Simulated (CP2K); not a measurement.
# PBE/SZV on K2Se: a test of settings

Which settings matter? One reference run, then one change at a time; some changes are unwise on purpose.

Program: CP2K 2026.2. Level of theory: PBE/SZV, atoms fixed, no spin polarisation. These are calculated values, not measurements.

## (1) Starting point

It takes space group Fm-3m (No. 225, cubic). The conventional cell has a = 7.681 Å, b = 7.681 Å, c = 7.681 Å, α = 90.00°, β = 90.00°, γ = 90.00°. K (site symmetry -43m) has 4 Se at 3.33 Å as nearest neighbours. Se (site symmetry m-3m) is surrounded by 8 K at 3.33 Å.

Coordinates:

```xyz
3
Lattice="5.4313 0.0000 0.0000 2.7156 4.7036 0.0000 2.7156 1.5679 4.4346" Properties=species:S:1:pos:R:3 pbc="T T T"
K     2.7156    1.5679    1.1087
K     8.1469    4.7036    3.3260
Se    0.0000    0.0000    0.0000
```

## (2) The reference run

A small atomic basis brings errors of its own in gap and pressure, and the grid adds noise to the pressure.

The input, run.inp:

```
&GLOBAL
 PROJECT run
 RUN_TYPE ENERGY_FORCE
 PRINT_LEVEL LOW
&END GLOBAL
&FORCE_EVAL
 METHOD QS
 STRESS_TENSOR ANALYTICAL
 &DFT
  BASIS_SET_FILE_NAME BASIS_MOLOPT
  POTENTIAL_FILE_NAME GTH_POTENTIALS
  &QS
   EXTRAPOLATION USE_GUESS
  &END QS
  &MGRID
   CUTOFF 500
   REL_CUTOFF 50
  &END MGRID
  &XC
   &XC_FUNCTIONAL PBE
   &END XC_FUNCTIONAL
  &END XC
  &KPOINTS
   SCHEME MONKHORST-PACK 5 5 5
   SYMMETRY F
   FULL_GRID F
  &END KPOINTS
  &SCF
   ADDED_MOS 9
   EPS_SCF 1e-6
   MAX_SCF 80
   &DIAGONALIZATION
   &END DIAGONALIZATION
   &MIXING
    METHOD BROYDEN_MIXING
    ALPHA 0.3
   &END MIXING
   &SMEAR
    METHOD FERMI_DIRAC
    ELECTRONIC_TEMPERATURE [K] 232
   &END SMEAR
   &PRINT
    &ITERATION_INFO
    &END ITERATION_INFO
   &END PRINT
  &END SCF
  &PRINT
   &BAND_STRUCTURE
    FILE_NAME bands.bs
    ADDED_MOS 6
    &KPOINT_SET
     UNITS B_VECTOR
     SPECIAL_POINT 0.00000000 0.00000000 0.00000000
     NPOINTS 0
    &END KPOINT_SET
    &KPOINT_SET
     UNITS B_VECTOR
     SPECIAL_POINT 0.50000000 0.00000000 0.50000000
     NPOINTS 0
    &END KPOINT_SET
    &KPOINT_SET
     UNITS B_VECTOR
     SPECIAL_POINT 0.62500000 0.25000000 0.62500000
     NPOINTS 0
    &END KPOINT_SET
    &KPOINT_SET
     UNITS B_VECTOR
     SPECIAL_POINT 0.37500000 0.37500000 0.75000000
     NPOINTS 0
    &END KPOINT_SET
    &KPOINT_SET
     UNITS B_VECTOR
     SPECIAL_POINT 0.50000000 0.50000000 0.50000000
     NPOINTS 0
    &END KPOINT_SET
    &KPOINT_SET
     UNITS B_VECTOR
     SPECIAL_POINT 0.50000000 0.25000000 0.75000000
     NPOINTS 0
    &END KPOINT_SET
    &KPOINT_SET
     UNITS B_VECTOR
     SPECIAL_POINT 0.00000000 0.50000000 0.50000000
     NPOINTS 0
    &END KPOINT_SET
   &END BAND_STRUCTURE
  &END PRINT
 &END DFT
 &SUBSYS
  &CELL
   A 5.43125771 0.00000000 0.00000000
   B 2.71562885 4.70360715 0.00000000
   C 2.71562885 1.56786905 4.43460335
  &END CELL
  &COORD
   SCALED
   K 0.25000000 0.25000000 0.25000000
   K 0.75000000 0.75000000 0.75000000
   Se -0.00000000 -0.00000000 0.00000000
  &END COORD
  &KIND K
   BASIS_SET SZV-MOLOPT-SR-GTH
   POTENTIAL GTH-PBE
  &END KIND
  &KIND Se
   BASIS_SET SZV-MOLOPT-SR-GTH
   POTENTIAL GTH-PBE
  &END KIND
 &END SUBSYS
 &PRINT
  &STRESS_TENSOR
  &END STRESS_TENSOR
  &FORCES
  &END FORCES
 &END PRINT
&END FORCE_EVAL
```

Started as:

```
$ cp2k.psmp -i run.inp
```

Standard output, cut to the lines that bear on the results:

```text
[...]
 CP2K| version string:                                       CP2K version 2026.2
[...]
                             - Atoms:                                          3
[...]
                             - Spherical basis functions:                     14
[...]
 Number of electrons:                                                         24
[...]
     1 NoMix/Diag. 0.30E+00    0.4     0.83246343       -66.1085529730 -6.61E+01
[...]
    11 Broy./Diag. 0.30E+00    0.5     0.00000054       -65.9755797128 -6.88E-06
  *** SCF run converged in    11 steps ***
[...]
  Overlap energy of the core charge distribution:               0.00000000000000
  Self energy of the core charge distribution:               -134.16096420540029
  Core Hamiltonian energy:                                     32.10588152080209
  Hartree energy:                                              47.00420753463690
  Exchange-correlation energy:                                -10.92470456279933
  Electronic entropic energy:                                  -0.00000000000540
  Fermi energy:                                                 0.13277072239296
  Total energy:                                               -65.97557971276603
  Total energy (extrapolated to T->0):                        -65.97557971276333
[...]
 ENERGY| Total FORCE_EVAL ( QS ) energy [hartree]            -65.975582812222427
 FORCES| Atomic forces [hartree/bohr]
 FORCES|   Atom     x               y               z               |f|
 FORCES|      1  1.33395254E-08  3.47355070E-08  2.45719214E-08   4.45901077E-08
 FORCES|      2 -1.33394665E-08 -1.19571896E-08 -8.46543932E-09   1.98136169E-08
 FORCES|      3 -2.63169585E-14 -2.27852780E-08 -1.61116229E-08   2.79061514E-08
 FORCES| Sum     3.26143304E-14 -6.96070997E-12 -5.14081397E-12
 FORCES| Total atomic force                                       8.65335284E-12
 STRESS| Analytical stress tensor [bar]
 STRESS|                        x                   y                   z
 STRESS|      x        1.73752948976E+04  -4.17955533397E-02  -2.95539401079E-02
 STRESS|      y       -4.17955533397E-02   1.73753457119E+04  -4.23999111371E-02
 STRESS|      z       -2.95539401079E-02  -4.23999111371E-02   1.73753756388E+04
 STRESS| 1/3 Trace                                             1.73753387495E+04
 STRESS| Determinant                                           5.24565641111E+12
[...]
```

It took 7.1 s on 2 threads of Arm Neoverse V1, shared host; peak memory 0.37 GiB.

Gap 0.83 eV; pressure 1.7 GPa.

## (3) Change: CUTOFF = 120

Changes to run.inp since step 2:

```diff
@@ -15,3 +15,3 @@
   &MGRID
-   CUTOFF 500
+   CUTOFF 120
    REL_CUTOFF 50
```

Started as:

```
$ cp2k.psmp -i run.inp
```

Standard output, cut to the lines that bear on the results:

```text
[...]
 CP2K| version string:                                       CP2K version 2026.2
[...]
                             - Atoms:                                          3
[...]
                             - Spherical basis functions:                     14
[...]
 Number of electrons:                                                         24
[...]
     1 NoMix/Diag. 0.30E+00    0.2     0.83258693       -66.1085199767 -6.61E+01
[...]
    11 Broy./Diag. 0.30E+00    0.3     0.00000053       -65.9755836227 -6.90E-06
  *** SCF run converged in    11 steps ***
[...]
  Overlap energy of the core charge distribution:               0.00000000000000
  Self energy of the core charge distribution:               -134.16096420540029
  Core Hamiltonian energy:                                     32.10597048903902
  Hartree energy:                                              47.00414359413109
  Exchange-correlation energy:                                -10.92473350049516
  Electronic entropic energy:                                  -0.00000000000529
  Fermi energy:                                                 0.13285868644611
  Total energy:                                               -65.97558362273064
  Total energy (extrapolated to T->0):                        -65.97558362272800
[...]
 ENERGY| Total FORCE_EVAL ( QS ) energy [hartree]            -65.975586705897484
 FORCES| Atomic forces [hartree/bohr]
 FORCES|   Atom     x               y               z               |f|
 FORCES|      1 -2.21757731E-06 -1.25328215E-06 -8.86194171E-07   2.69698079E-06
 FORCES|      2  2.21756276E-06  1.27605125E-06  9.02294093E-07   2.71293679E-06
 FORCES|      3  7.90168471E-13 -2.27725930E-08 -1.61026480E-08   2.78906125E-08
 FORCES| Sum    -1.37603809E-11 -3.49373666E-12 -2.72591344E-12
 FORCES| Total atomic force                                       1.44563094E-11
 STRESS| Analytical stress tensor [bar]
 STRESS|                        x                   y                   z
 STRESS|      x        1.80451245217E+04   3.27225800296E+02   2.31383582800E+02
 STRESS|      y        3.27225800296E+02   1.76672792614E+04   1.33564038854E+02
 STRESS|      z        2.31383582800E+02   1.33564038854E+02   1.75728351707E+04
 STRESS| 1/3 Trace                                             1.77617463179E+04
 STRESS| Determinant                                           5.59923569601E+12
[...]
```

Wall time 4.2 s (2 threads of Arm Neoverse V1, shared host); peak memory 0.17 GiB.

Against the reference run the gap moves by 0.00 eV and the energy by 0.0 meV/atom.

## (4) Change: REL_CUTOFF = 80

Changes to run.inp since step 3:

```diff
@@ -15,4 +15,4 @@
   &MGRID
-   CUTOFF 120
-   REL_CUTOFF 50
+   CUTOFF 500
+   REL_CUTOFF 80
   &END MGRID
```

Started as:

```
$ cp2k.psmp -i run.inp
```

Standard output, cut to the lines that bear on the results:

```text
[...]
 CP2K| version string:                                       CP2K version 2026.2
[...]
                             - Atoms:                                          3
[...]
                             - Spherical basis functions:                     14
[...]
 Number of electrons:                                                         24
[...]
     1 NoMix/Diag. 0.30E+00    0.4     0.83246343       -66.1085529832 -6.61E+01
[...]
    11 Broy./Diag. 0.30E+00    0.7     0.00000054       -65.9755797206 -6.88E-06
  *** SCF run converged in    11 steps ***
[...]
  Overlap energy of the core charge distribution:               0.00000000000000
  Self energy of the core charge distribution:               -134.16096420540029
  Core Hamiltonian energy:                                     32.10588152430856
  Hartree energy:                                              47.00420753271406
  Exchange-correlation energy:                                -10.92470457221584
  Electronic entropic energy:                                  -0.00000000000540
  Fermi energy:                                                 0.13277068849812
  Total energy:                                               -65.97557972059892
  Total energy (extrapolated to T->0):                        -65.97557972059622
[...]
 ENERGY| Total FORCE_EVAL ( QS ) energy [hartree]            -65.975582820056374
 FORCES| Atomic forces [hartree/bohr]
 FORCES|   Atom     x               y               z               |f|
 FORCES|      1  5.64412709E-11  2.70665206E-08  1.91491145E-08   3.31555171E-08
 FORCES|      2 -5.63451699E-11 -4.28818507E-09 -3.04261824E-09   5.25825368E-09
 FORCES|      3 -1.77994319E-15 -2.27852784E-08 -1.61116206E-08   2.79061504E-08
 FORCES| Sum     9.43210282E-14 -6.94282573E-12 -5.12429775E-12
 FORCES| Total atomic force                                       8.62960909E-12
 STRESS| Analytical stress tensor [bar]
 STRESS|                        x                   y                   z
 STRESS|      x        1.73753996278E+04   1.36414415355E-04   9.64552370963E-05
 STRESS|      y        1.36414415355E-04   1.73754020232E+04  -2.52812451767E-02
 STRESS|      z        9.64552370963E-05  -2.52812451767E-02   1.73754198454E+04
 STRESS| 1/3 Trace                                             1.73754071654E+04
 STRESS| Determinant                                           5.24571837630E+12
[...]
```

Run time: 8.6 s. Hardware: 2 threads of Arm Neoverse V1, shared host; peak memory 0.37 GiB.

Against the reference run the gap moves by 0.00 eV and the energy by 0.0 meV/atom.

## (5) Change: ELECTRONIC_TEMPERATURE = 50

Changes to run.inp since step 4:

```diff
@@ -16,3 +16,3 @@
    CUTOFF 500
-   REL_CUTOFF 80
+   REL_CUTOFF 50
   &END MGRID
@@ -39,3 +39,3 @@
     METHOD FERMI_DIRAC
-    ELECTRONIC_TEMPERATURE [K] 232
+    ELECTRONIC_TEMPERATURE [K] 50
    &END SMEAR
```

Started as:

```
$ cp2k.psmp -i run.inp
```

Standard output, cut to the lines that bear on the results:

```text
[...]
 CP2K| version string:                                       CP2K version 2026.2
[...]
                             - Atoms:                                          3
[...]
                             - Spherical basis functions:                     14
[...]
 Number of electrons:                                                         24
[...]
     1 NoMix/Diag. 0.30E+00    0.4     0.83246343       -66.1085529730 -6.61E+01
[...]
    11 Broy./Diag. 0.30E+00    0.5     0.00000054       -65.9755797128 -6.88E-06
  *** SCF run converged in    11 steps ***
[...]
  Overlap energy of the core charge distribution:               0.00000000000000
  Self energy of the core charge distribution:               -134.16096420540029
  Core Hamiltonian energy:                                     32.10588152083628
  Hartree energy:                                              47.00420753462109
  Exchange-correlation energy:                                -10.92470456282105
  Electronic entropic energy:                                  -0.00000000000000
  Fermi energy:                                                 0.14172768308626
  Total energy:                                               -65.97557971276397
  Total energy (extrapolated to T->0):                        -65.97557971276397
[...]
 ENERGY| Total FORCE_EVAL ( QS ) energy [hartree]            -65.975582812219415
 FORCES| Atomic forces [hartree/bohr]
 FORCES|   Atom     x               y               z               |f|
 FORCES|      1  1.33395801E-08  3.47355382E-08  2.45719428E-08   4.45901602E-08
 FORCES|      2 -1.33394583E-08 -1.19571773E-08 -8.46540950E-09   1.98135912E-08
 FORCES|      3 -2.19612833E-14 -2.27852755E-08 -1.61116152E-08   2.79061449E-08
 FORCES| Sum     9.98269578E-14 -6.91457028E-12 -5.08188229E-12
 FORCES| Total atomic force                                       8.58176993E-12
 STRESS| Analytical stress tensor [bar]
 STRESS|                        x                   y                   z
 STRESS|      x        1.73752948921E+04  -4.17955472327E-02  -2.95539207613E-02
 STRESS|      y       -4.17955472327E-02   1.73753457064E+04  -4.23998885704E-02
 STRESS|      z       -2.95539207613E-02  -4.23998885704E-02   1.73753756333E+04
 STRESS| 1/3 Trace                                             1.73753387439E+04
 STRESS| Determinant                                           5.24565640610E+12
[...]
```

Wall time 7.1 s (2 threads of Arm Neoverse V1, shared host); peak memory 0.37 GiB.

Against the reference run the gap moves by 0.00 eV and the energy by 0.0 meV/atom.

[end of part 1 of 2]
